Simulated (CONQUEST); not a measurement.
# TlI under changes of volume

One of the cells (36.991 Å³/atom); the others are scaled copies at fixed shape and fractional positions:

```
Tl I
1.0
     4.19800    0.00000    0.00000
     0.00000    4.19800    0.00000
     0.00000    0.00000    4.19800
Tl I
1 1
Direct
  0.00000 0.00000 0.00000
  0.50000 0.50000 0.50000
```

```yaml
Program: CONQUEST 1.3
Functional: PBEsol
Potentials_or_basis: PseudoDojo NC PBEsol, DZP, grid of 40 × 40 × 40 points
k_mesh: 6 × 6 × 6
Occupations: fermi-dirac, width 0.05 eV
Spin: no spin polarisation
```

```tsv
volume (Å³/atom)	energy over the lowest point (meV/atom)	pressure (GPa)	gap on the mesh (eV)
34.772	?	?	?
35.511	0.00	0.1	1.37
36.251	1.18	-0.7	1.45
36.991	4.34	-0.8	1.52
37.731	8.68	-1.2	1.58
38.471	14.75	-1.5	1.65
39.211	22.86	-2.1	1.70
```

Task: What does the run at 34.772 Å³/atom give?

Result: Energy over the lowest point 2.23 meV/atom; pressure 0.7 GPa; gap on the mesh 1.28 eV.

Worked out: A Birch-Murnaghan fit of order 3 (a polynomial in V^(-2/3)) to the other rows has its minimum at 35.10 Å³/atom, just outside them, with B0 = V·E''(V) = 12.1 GPa (rough, since the energies scatter). It gives -0.12 meV/atom at 34.772 Å³/atom, against the run's 2.23, and -dE/dV = 0.1 GPa, against 0.7. A straight line through the other rows of the gap, of slope 3.33 eV per unit of ln V, extrapolates to 1.31 eV, against the run's 1.28.

Energies are extrapolated to zero smearing.

Caveats: spin-orbit coupling is left out, which as a rule narrows the gap of such compounds by several tenths of an eV; the basis of atomic orbitals isn't converged, which shifts pressures, moduli and gaps.

A mesh can miss the band edges.

Cost: 7 timed runs behind this (PBEsol equation of state) needed 17 to 22 s of wall time each (median 19 s), on one thread of Intel Xeon 6975P-C (Granite Rapids). Launch command: `OMP_NUM_THREADS=1 Conquest`. The hosts were shared, so the times are rough.
